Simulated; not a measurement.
# AlP: a line through a two-coordinate scan, part 2 of 2

One line of a two-coordinate grid on AlP (P6_3mc, No. 186; 4 atoms in the cell): volume per atom is varied, at c/a of the conventional cell = 1.515.

DFT PBEsol, scalar-relativistic, plane waves, PAW. The steps go on from the part before.

## 7. The run at (21.29 Å³, 1.515)

The input, input.yaml:

```yaml
crystal:
  lattice:
    - [4.0184697777, 0.0, 0.0]
    - [-2.0092348889, 3.4800969118, 0.0]
    - [0.0, 0.0, 6.0883835602]
  atoms:
    - { symbol: Al, position: [0.3333333333, 0.6666666667, 7.94283e-05] }
    - { symbol: Al, position: [0.6666666667, 0.3333333333, 0.5000794283] }
    - { symbol: P, position: [0.3333333333, 0.6666666667, 0.3749205717] }
    - { symbol: P, position: [0.6666666667, 0.3333333333, 0.8749205717] }
basis:
  ecutwfc: 420
kpoints:
  mp_grid: { grid: [9, 9, 6] }
hamiltonian:
  xc: pbesol
  pseudopotentials: { kind: paw, paw: { folder: soft_1 } }
scf:
  occupations: { method: gaussian, width: 0.05 }
output:
  forces: true
  stress: true
  eigenvalues: true
relax:
  adjacent_minimum: "off"
  f_tol: 0.01
  max_steps: 30
```

On the command line:

```bash
dft run input.yaml --threads 1 --pin off --max-ram 2048MiB --backend cpu --events-out ev --progress --plain --runs-dir out
```

Output, cut to the lines that bear on the results:

```text
[...]
relax step   4: F+E_penalty+E_count = -2531.29611511 eV  Δ(F+E_penalty+E_count) = -3.389e-5 eV  max|allowed force component| = 4.761e-5 eV/Å  Δτ_max = 0.0010 Å  (3 SCF iters, accepted)
SCF converged after 3 iterations
Free energy (F): -2531.296115 eV
[...]
E sigma→0 (E₀):  -2531.296115 eV
Fermi energy:    5.495320 eV
[...]
--- Forces (eV/Å), atoms counted from 1 ---
  atom   1  Al     0.00000000     0.00000000    -0.00006039
  atom   2  Al     0.00000000    -0.00000000    -0.00006039
  atom   3  P     -0.00000000     0.00000000     0.00003483
  atom   4  P     -0.00000000    -0.00000000     0.00003483
[...]
--- Stress (GPa, compression-positive) ---
       -6.185590      -0.000000      -0.000000
       -0.000000      -6.185590       0.000000
       -0.000000       0.000000       2.858138
  P = ⅓ Tr σ = -3.1710 GPa (-31.710 kbar)
--- Band table (eV; the first three rows and the last of 48) ---
  k-point 0: bands = ["-6.7223", "-4.8354", "-0.6326", "3.3758", "3.3758", "4.5240", "4.5240", "4.9359", "6.0548", "7.5126", "8.4632", "8.4632"]
[...]
--- Relaxed structure (4 steps of the walk, 4 accepted, 0 SCFs on fresh bases) ---
  F+E_penalty+E_count = -2531.29611511 eV   max|allowed force component| = 4.761e-5 eV/Å
  atoms:
    - { symbol: Al, position: [0.3333333333333333, 0.6666666666666666, -0.006498447115438168] }
    - { symbol: Al, position: [0.6666666666666667, 0.3333333333333333, 0.4935015528845619] }
    - { symbol: P, position: [0.3333333333333333, 0.6666666666666666, 0.38149844711543807] }
    - { symbol: P, position: [0.6666666666666667, 0.3333333333333333, 0.8814984471154382] }
```

It took 6.8 s on 1 thread of AMD EPYC 9R45 (Zen 5), shared host; peak memory 0.42 GiB.

On the map this point reads 41 meV/atom.

## 8. The run at (22.11 Å³, 1.515)

input.yaml, as its differences from that of step 7:

```diff
@@ -2,5 +2,5 @@
   lattice:
-    - [4.0184697777, 0.0, 0.0]
-    - [-2.0092348889, 3.4800969118, 0.0]
-    - [0.0, 0.0, 6.0883835602]
+    - [4.0693607656, 0.0, 0.0]
+    - [-2.0346803828, 3.5241698002, 0.0]
+    - [0.0, 0.0, 6.165488496]
   atoms:
```

On the command line:

```bash
dft run input.yaml --threads 1 --pin off --max-ram 2048MiB --backend cpu --events-out ev --progress --plain --runs-dir out
```

Output, cut to the lines that bear on the results:

```text
Warning: <dir> the record states the generating functional pbe (its physics header spells it `PBE`), which answers neither for hamiltonian.xc's functional nor for the pbesol family's — results may be inconsistent (PPs are generated against a specific XC)
[...]
Warning: output.stress: scf.convergence.dr2_threshold = 1e-7 eV (the SCF's general default) is looser than the 4e-10 eV advised for a printed stress (1e-10 eV for each atom of the cell: 4). What an SCF threshold leaves in a stress goes as its square root, and in the free energy as the [...]
Warning: RAYON_NUM_THREADS=1 ignored (pool sized by the plan → 1); use --threads N
[...]
Pseudopotentials: kind: paw
Pseudopotential: Al, paw, valence charge 3, recommended cutoff 420 eV (normal), <dir>
Pseudopotential: P, paw, valence charge 5, recommended cutoff 420 eV (normal), <dir>
Functional definition: PBEsol
[...]
Crystal: 4 atoms, lattice volume = 88.420 Å³
Basis set: ecut = 420 eV, 1725 PW (Γ), exchange–correlation on 60×60×90 points (8 copies of the dense FFT grid, shifted against one another)
Bands: 12, of which v1, the nominal top of the filled ones, is band 8 counted from 1 (7 counted from 0)
[...]
SCF converged after 3 iterations
Free energy (F): -2531.205023 eV
[...]
E sigma→0 (E₀):  -2531.205023 eV
Fermi energy:    5.081926 eV
[...]
--- Forces (eV/Å), atoms counted from 1 ---
  atom   1  Al     0.00000000    -0.00000000    -0.00048924
  atom   2  Al     0.00000000     0.00000000    -0.00048924
  atom   3  P     -0.00000000    -0.00000000     0.00055770
  atom   4  P      0.00000000     0.00000000     0.00055770
[...]
--- Stress (GPa, compression-positive) ---
       -8.562095       0.000000       0.000000
       -0.000000      -8.562095       0.000000
       -0.000000       0.000000       0.168925
  P = ⅓ Tr σ = -5.6518 GPa (-56.518 kbar)
--- Band table (eV; the first three rows and the last of 48) ---
  k-point 0: bands = ["-6.8608", "-5.0748", "-0.8371", "3.0819", "3.0819", "4.1925", "4.1925", "4.5490", "5.6149", "6.8539", "8.0922", "8.0922"]
[...]
--- Relaxed structure (4 steps of the walk, 4 accepted, 0 SCFs on fresh bases) ---
  F+E_penalty+E_count = -2531.20502345 eV   max|allowed force component| = 5.235e-4 eV/Å
  atoms:
    - { symbol: Al, position: [0.3333333333333333, 0.6666666666666666, -0.005843302610062309] }
    - { symbol: Al, position: [0.6666666666666666, 0.3333333333333333, 0.4941566973899377] }
    - { symbol: P, position: [0.3333333333333333, 0.6666666666666666, 0.3808433026100623] }
    - { symbol: P, position: [0.6666666666666666, 0.3333333333333333, 0.8808433026100624] }
```

It took 7.3 s on 1 thread of AMD EPYC 9R45 (Zen 5), shared host; peak memory 0.44 GiB.

Relaxation path:

```
step  E - E(step 1) (eV/cell)  largest force component (eV/Å)
   1                   0.0000                          0.7201
   2                  -0.0426                          0.2656
   3                  -0.0502                          0.0195
   4                  -0.0502                          0.0005
```

Step 1 is the start.

On the map this point reads 64 meV/atom.

## 9. Changing settings: symmetry.detect false, n_extra_bands 32, ecutwfc left out

The input, input.yaml:

```yaml
crystal:
  lattice:
    - [4.0693607656, 0.0, 0.0]
    - [-2.0346803828, 3.5241698002, 0.0]
    - [0.0, 0.0, 6.165488496]
  atoms:
    - { symbol: Al, position: [0.3333333333, 0.6666666667, -0.0058433026] }
    - { symbol: Al, position: [0.6666666667, 0.3333333333, 0.4941566974] }
    - { symbol: P, position: [0.3333333333, 0.6666666667, 0.3808433026] }
    - { symbol: P, position: [0.6666666667, 0.3333333333, 0.8808433026] }
  symmetry: { detect: false }
kpoints:
  mp_grid: { grid: [9, 9, 6] }
hamiltonian:
  xc: pbesol
  pseudopotentials: { kind: paw, paw: { folder: soft_1 } }
scf:
  occupations: { method: gaussian, width: 0.05 }
  n_extra_bands: 32
output:
  forces: true
  eigenvalues: true
  stress: true
```

On the command line:

```bash
dft run input.yaml --threads 1 --pin off --max-ram 2048MiB --backend cpu --events-out ev --progress --plain --runs-dir out
```

Output, cut to the lines that bear on the results:

```text
Warning: <dir> the record states the generating functional pbe (its physics header spells it `PBE`), which answers neither for hamiltonian.xc's functional nor for the pbesol family's — results may be inconsistent (PPs are generated against a specific XC)
[...]
Warning: RAYON_NUM_THREADS=1 ignored (pool sized by the plan → 1); use --threads N
scf.n_extra_bands = 32 over 8 filled bands (N_el = 16.0): the run solves 40 bands
[...]
Pseudopotentials: kind: paw
Pseudopotential: Al, paw, valence charge 3, recommended cutoff 420 eV (normal), <dir>
Pseudopotential: P, paw, valence charge 5, recommended cutoff 420 eV (normal), <dir>
Functional definition: PBEsol
[...]
Crystal: 4 atoms, lattice volume = 88.420 Å³
Basis set: ecut = 420 eV, 1725 PW (Γ), exchange–correlation on 60×60×90 points (8 copies of the dense FFT grid, shifted against one another)
Bands: 40, of which v1, the nominal top of the filled ones, is band 8 counted from 1 (7 counted from 0)
Symmetry: 1 space group operations
k-points: 244 of 486 (time reversal used)
[...]
SCF iter   1: F=—  HF=-2531.779491 eV  |F-HF|=—  |Δ(HF+E_count)|=         —  Δρ=4.01e-2  dr2=1.91e0  ethr=3.10e-3  ⟨swp⟩=5.5  Hψ=51378  notcnv=0  defer=3819
[...]
SCF iter   6: F=-2531.205023 eV  HF=-2531.205023 eV  |F-HF|=3.00e-8  |Δ(HF+E_count)|=   8.26e-7  Δρ=9.24e-6  dr2=9.91e-8  ethr=6.25e-10  ⟨swp⟩=14.0  Hψ=81314  notcnv=0
[...]
SCF converged after 6 iterations
Free energy (F): -2531.205023 eV
[...]
E sigma→0 (E₀):  -2531.205023 eV
Fermi energy:    5.081876 eV
[...]
--- Forces (eV/Å), atoms counted from 1 ---
  atom   1  Al     0.00000057     0.00000039    -0.00045475
  atom   2  Al    -0.00000049    -0.00000070    -0.00058071
  atom   3  P      0.00000071     0.00000215     0.00044148
  atom   4  P     -0.00000119    -0.00000057     0.00062632
[...]
--- Stress (GPa, compression-positive) ---
       -8.561944       0.000003       0.000000
        0.000003      -8.561950      -0.000001
        0.000000      -0.000001       0.169064
  P = ⅓ Tr σ = -5.6516 GPa (-56.516 kbar)
--- Band table (eV; the first three rows and the last of 244) ---
[...]
```

Run time: 20 s. Hardware: 1 thread of AMD EPYC 9R45 (Zen 5), shared host; peak memory 1 GiB.

```tsv
run	ending	energy change	pressure (GPa)	gap (eV)	force (eV/Å)	cycles	time
step 8	converged	0	-5.7	1.07	0.00	-	7.3 s
variant	converged	0.0 meV/atom	-5.7	1.07	0.00	6	20 s
```

With the changed use of symmetry and band count the energy agrees within 0.5 meV/atom.

## 10. The line in numbers

The summary covers parts 1 to 2.

```
volume per atom (Å³)  step  energy (meV/atom)  slope (meV/atom per Å³)  pressure (GPa)  band gap on the k-mesh (eV)
               18.01     3                127                      −87            13.9                         0.84
               18.83     4                 71                      −51             8.2                         0.95
               19.65     5                 41                      −23             3.6                         1.05
               20.47     6                 33                        1            −0.1                         1.15
               21.29     7                 41                       20            −3.2                         1.12
               22.11     8                 64                       35            −5.7                         1.07
               22.92     –                 98                       48            −7.7                         1.02
```

Energies count from the relaxed crystal. Rows without a step come from runs not printed here or follow by symmetry. Slopes come from the forces (and the stress, where the cell changes), not from differences of energies.

```tsv
run	outcome
step 9, run with symmetry.detect false, n_extra_bands 32, ecutwfc left out (against step 8)	0.0 meV/atom
```

What this shows: Along the line the energy is lowest at 20.47 Å³, 33 meV/atom from the zero. Energies and slopes round the minimum, fitted together, put the minimum at 20.438 Å³, with a curvature of about 26 meV/atom per (Å³)². V·d²E/dV² there is about 85 GPa, a bulk modulus under this line's constraint. The highest point computed, at 18.01 Å³, lies 95 meV/atom above the lowest. This is one cut through a surface in two coordinates; the map's lowest point lies off it.

These are semilocal Kohn-Sham gaps, which aren't the measured quantity. Such gaps usually fall short of the measured ones.
